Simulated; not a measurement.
# BaOsO3: from BaO and OsO2, part 3 of 3

Aim: the energy of forming BaOsO3 from BaO and OsO2. Each solid is relaxed by PAW and solved again at that cell by the other methods. The runs shown use PAW, LAPW and norm-conserving. Its runs: product relaxed (PAW); product (LAPW and norm-conserving); reactant 1 relaxed (PAW); reactant 1 (LAPW and norm-conserving); reactant 2 relaxed (PAW); reactant 2 (LAPW and norm-conserving).

DFT PBE; a Materials Project cell.

### 10 Reactant 2 relaxed, PAW

input.yaml

```yaml
crystal:
  lattice:
    - [4.5003, 0.0, 0.0]
    - [0.0, 4.5003, 0.0]
    - [0.0, 0.0, 3.1839]
  atoms:
    - { symbol: Os, position: [0.0, 0.0, 0.0] }
    - { symbol: Os, position: [0.5, 0.5, 0.5] }
    - { symbol: O, position: [0.3081, 0.3081, 0.0] }
    - { symbol: O, position: [0.1919, 0.8081, 0.5] }
    - { symbol: O, position: [0.6919, 0.6919, 0.0] }
    - { symbol: O, position: [0.8081, 0.1919, 0.5] }
kpoints:
  mp_grid: { grid: [7, 7, 10] }
scf:
  occupations: { method: fermi_dirac, width: 0.05 }
hamiltonian:
  xc: pbe
  pseudopotentials: { kind: paw }
output:
  forces: true
  stress: true
  eigenvalues: true
relax:
  f_tol: 0.005
  max_steps: 50
  cell: {}
```

Run with:

```bash
$ dft run input.yaml --threads 2 --pin off --max-ram 5120MiB --backend cpu --events-out ev --progress --plain --runs-dir out
```

What it wrote, shortened:

```text
[...]
Pseudopotentials: kind: paw
Pseudopotential: Os, paw, valence charge 16, recommended cutoff 420 eV (normal)
Pseudopotential: O, paw, valence charge 6, recommended cutoff 420 eV (normal)
Functional definition: PBE
[...]
Crystal: 6 atoms, lattice volume = 64.483 Å³
Basis set: ecut = 420 eV, 1243 PW (Γ), exchange–correlation on 64×64×48 points (8 copies of the dense FFT grid, shifted against one another)
[...]
relax step   5: F+E_penalty+E_count = -25034.33877130 eV  Δ(F+E_penalty+E_count) = -3.370e-3 eV  max|allowed force component| = 3.870e-3 eV/Å  Δτ_max = 0.0000 Å  P = +0.087 GPa  Ω = 65.162 Å³  stress off target by 1.61e-1 GPa  SCF on the basis re-selected at this cell (its energy is not [...]
```

### 11 The output, continued: reactant 2 relaxed, PAW files

Output, continued, shortened:

```text
[...]
Crystal: 6 atoms, lattice volume = 65.178 Å³
[...]
SCF iter   1: F=—  HF=-25034.338844 eV  |F-HF|=—  |Δ(HF+E_count)|=         —  Δρ=5.53e-5  dr2=1.29e-6  ethr=2.80e-9  ⟨swp⟩=2.0  Hψ=8502  notcnv=0
[...]
    - [-4.896914592233536e-35, 4.509720411787409, 0.0]
    - [0.0, 0.0, 3.2048199150844616]
  atoms:
    - { symbol: Os, position: [-1.606118366161513e-20, 3.677746030170835e-35, 0.0] }
    - { symbol: Os, position: [0.5, 0.5, 0.5] }
    - { symbol: O, position: [0.308209554070155, 0.308209554070155, 0.0] }
    - { symbol: O, position: [0.19179044592984507, 0.8082095540701552, 0.5] }
    - { symbol: O, position: [0.6917904459298452, 0.6917904459298452, 0.0] }
    - { symbol: O, position: [0.8082095540701552, 0.19179044592984507, 0.5] }
```

It took 11 s on 2 threads of Intel Xeon 6975P-C (Granite Rapids), shared host; peak memory 0.47 GiB.

Relaxation path:

```
step  energy from step 1 (eV/cell)  largest force component (eV/Å)  pressure (GPa)  volume (Å³)
   1                        0.0000                          0.0271            3.46        64.48
   2                       -0.0054                          0.0273           -0.10        65.17
   3                       -0.0056                          0.0086           -0.03        65.17
   4                       -0.0056                          0.0037            0.00        65.16
   5                       -0.0090                          0.0039            0.09        65.16
   6                       -0.0089                          0.0000            0.00        65.18
   7                       -0.0090                          0.0001            0.00        65.18
```

Step 1 is the start. Steps 5, 7 repeat the geometry before on a plane-wave basis chosen anew for that cell, so the energy can jump there without any move; the table keeps such jumps.

| input's cell | before | after | change |
| --- | --- | --- | --- |
| a (Å) | 4.500 | 4.510 | +0.2 % |
| b (Å) | 4.500 | 4.510 | +0.2 % |
| c (Å) | 3.184 | 3.205 | +0.7 % |
| volume (Å³/atom) | 10.75 | 10.86 | +1.1 % |

In short: pressure 0.00 GPa; no gap.

### 12 Reactant 2, LAPW

input.yaml

```yaml
crystal:
  lattice:
    - [4.5097204118, 0.0, 0.0]
    - [0.0, 4.5097204118, 0.0]
    - [0.0, 0.0, 3.2048199151]
  atoms:
    - { symbol: Os, position: [0.0, 0.0, 0.0] }
    - { symbol: Os, position: [0.5, 0.5, 0.5] }
    - { symbol: O, position: [0.3082095541, 0.3082095541, 0.0] }
    - { symbol: O, position: [0.1917904459, 0.8082095541, 0.5] }
    - { symbol: O, position: [0.6917904459, 0.6917904459, 0.0] }
    - { symbol: O, position: [0.8082095541, 0.1917904459, 0.5] }
kpoints:
  mp_grid: { grid: [7, 7, 10] }
scf:
  occupations: { method: fermi_dirac, width: 0.05 }
hamiltonian:
  xc: pbe
  pseudopotentials: { kind: all_electron, lapw: { basis_error: 0.0005 } }
output:
  forces: true
  stress: true
  eigenvalues: true
```

Run with:

```bash
$ dft run input.yaml --threads 2 --pin off --max-ram 5120MiB --backend cpu --events-out ev --progress --plain --runs-dir out
```

What it wrote, shortened:

```text
LAPW: plane waves up to 11.527 Å⁻¹, error target 5.0e-4 eV per atom; small_component_spin mean_spin; O in spheres of 0.848 Å, 8 of its electrons in bands, Dirac shells []; Os in spheres of 1.118 Å, 48 of its electrons in bands, Dirac shells []
[...]
Pseudopotentials: kind: all_electron
Pseudopotential: Os, LAPW, valence charge 48, Koelling and Harmon's equation, gaussian nucleus
[...]
  atom   3  O     -0.00674441    -0.00674441     0.00000000
  atom   4  O      0.00674441    -0.00674441     0.00000000
  atom   5  O      0.00674441     0.00674441     0.00000000
  atom   6  O     -0.00674441     0.00674441     0.00000000
[...]
--- Stress (GPa, compression-positive) ---
        0.066642       0.000000       0.000000
        0.000000       0.066642       0.000000
        0.000000       0.000000       0.194015
  P = ⅓ Tr σ = 0.1091 GPa (1.091 kbar)
--- Band table (eV; the first three rows and the last of 60) ---
[...]
```

It took 39 s on 2 threads of Intel Xeon 6975P-C (Granite Rapids), shared host; peak memory 1.3 GiB.

In short: pressure 0.11 GPa; no gap; largest force 0.010 eV/Å.

### 13 Reactant 2, norm-conserving

input.yaml: that of step 12 with these lines changed.

```diff
@@ -18,3 +18,3 @@
   xc: pbe
-  pseudopotentials: { kind: all_electron, lapw: { basis_error: 0.0005 } }
+  pseudopotentials: { kind: nc }
 output:
```

Run with:

```bash
$ dft run input.yaml --threads 2 --pin off --max-ram 5120MiB --backend cpu --events-out ev --progress --plain --runs-dir out
```

What it wrote, shortened:

```text
[...]
Pseudopotentials: kind: nc
Pseudopotential: Os, nc, valence charge 16, recommended cutoff 1006.821291 eV (normal), Os.nc.paw
Pseudopotential: O, nc, valence charge 6, recommended cutoff 1240 eV (normal), O.nc.paw
Functional definition: PBE
[...]
Crystal: 6 atoms, lattice volume = 65.178 Å³
Basis set: ecut = 1240 eV, 6423 PW (Γ), exchange–correlation on 108×108×80 points (8 copies of the dense FFT grid, shifted against one another)
[...]
  atom   3  O      0.00337680     0.00337680     0.00000000
  atom   4  O     -0.00337680     0.00337680     0.00000000
  atom   5  O     -0.00337680    -0.00337680     0.00000000
  atom   6  O      0.00337680    -0.00337680     0.00000000
[...]
--- Stress (GPa, compression-positive) ---
        0.068224       0.000000       0.000000
        0.000000       0.068224       0.000000
        0.000000       0.000000       0.115153
  P = ⅓ Tr σ = 0.0839 GPa (0.839 kbar)
--- Band table (eV; the first three rows and the last of 60) ---
[...]
```

Run time: 7.7 s. Hardware: 2 threads of Intel Xeon 6975P-C (Granite Rapids), shared host; peak memory 0.72 GiB.

In short: pressure 0.08 GPa; no gap; largest force 0.005 eV/Å.

### 14 All runs together

| solid | method | atoms | volume (Å³/atom) | energy at zero smearing (eV/cell) | gap (eV) |
| --- | --- | --- | --- | --- | --- |
| BaOsO3 | PAW | 5 | 13.180 | -19037.2592 | none |
| BaOsO3 | LAPW | 5 | 13.180 | -696944.2070 | none |
| BaOsO3 | norm-conserving | 5 | 13.180 | -4906.3263 | none |
| BaO | PAW | 2 | 21.640 | -6519.5464 | 2.18 |
| BaO | LAPW | 2 | 21.640 | -223423.2353 | 2.18 |
| BaO | norm-conserving | 2 | 21.640 | -1228.3417 | 2.18 |
| OsO2 | PAW | 6 | 10.863 | -25034.3270 | none |
| OsO2 | LAPW | 6 | 10.863 | -947040.8451 | none |
| OsO2 | norm-conserving | 6 | 10.863 | -7354.8668 | none |

One cell of BaOsO3 (5 atoms) takes 1 cell of BaO and 1/2 of OsO2.

### 15 Summary of results

What follows sums up all 3 parts.

```
                         quantity            value
           reaction energy (LAPW)  -109.8 meV/atom
            reaction energy (PAW)  -109.9 meV/atom
reaction energy (norm-conserving)  -110.2 meV/atom
```

By LAPW the reaction energy is -110 meV/atom, so BaOsO3 is stable against this pair. The methods span 0.4 meV/atom. Zero temperature, no vibrations, and no other products considered. Other magnetic orders may lie lower; this is the state that the run reached. Spin-orbit coupling is left out, though the cell holds Os; in elements this heavy it can shift bands and gaps by tenths of an eV.

These are semilocal Kohn-Sham gaps, which aren't the measured quantity. Such gaps usually fall short of the measured ones.
